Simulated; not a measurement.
## Fe2Pt: convergence with k mesh

Input of the first run (k mesh 4 × 4 × 2); the others differ in this setting and in those tied to it:

The input input.yaml:

```yaml
crystal:
  lattice:
    - [2.617599916, 0.0, 0.0]
    - [-1.308799958, 2.2669080242, 0.0]
    - [0.0, 0.0, 6.276851]
  atoms:
    - { symbol: Pt, position: [-0.002745, 0.01234, -0.010967] }
    - { symbol: Fe, position: [0.697179, 0.354439, 0.354145], spin: 3.0 }
    - { symbol: Fe, position: [0.335222, 0.653047, 0.656505], spin: 3.0 }
hamiltonian:
  xc: pbe
  pseudopotentials: { kind: paw, level: accurate }
magnetization:
  spin_polarized: true
kpoints:
  mp_grid: { grid: [4, 4, 2] }
scf:
  occupations: { method: gaussian, width: 0.05 }
output:
  forces: true
  stress: true
  eigenvalues: true
```

Potentials or basis: built-in PAW earlier set.

The run is started by

```bash
$ dft run input.yaml --threads 2 --pin off --max-ram 5632MiB --backend cpu --events-out ev --progress --plain --runs-dir out
```

The cell isn't the ideal one: atoms moved at random, drawn with an rms of 0.05 Å.

The cell comes from a database or a generator and needn't be the stable form of this composition.

Hardware: 2 threads of AMD EPYC 9R45 96-Core Processor (Zen 5) (shared host).

```csv
k mesh,"energy less the tightest run, at zero smearing (meV/atom)",pressure (GPa),largest force (eV/Å),absolute moment (μB),SCF cycles,CPU time (s),peak memory (GiB)
4 × 4 × 2,-36.36,19.12,1.338,5.72,32,26,0.68
6 × 6 × 2,-32.22,22.78,1.282,5.95,19,37,0.99
7 × 7 × 3,15.06,21.08,1.206,5.71,22,76,1.5
8 × 8 × 3,3.08,23.33,1.225,5.95,18,100,1.9
10 × 10 × 4,9.03,22.55,1.174,5.81,19,220,3.5
13 × 13 × 5,1.39,22.97,1.169,5.91,21,210,2.7
16 × 16 × 6,-1.14,22.58,1.175,5.87,19,380,4.7
19 × 19 × 7,0.00,22.32,1.180,5.83,19,810,5.1
```

Against the tightest run, the largest force stays within 0.005 eV/Å from 16 × 16 × 6 on. Not settled before the last step: the energy (to 1 meV/atom), the pressure (to 0.1 GPa), the absolute moment (to 0.02 μB). Meshes of other sizes hit other points, so gaps and Fermi surfaces needn't settle smoothly. The tightest run that finished is the yardstick and may itself not be fully converged.

The run has no spin-orbit coupling, so splittings on Pt are missing.
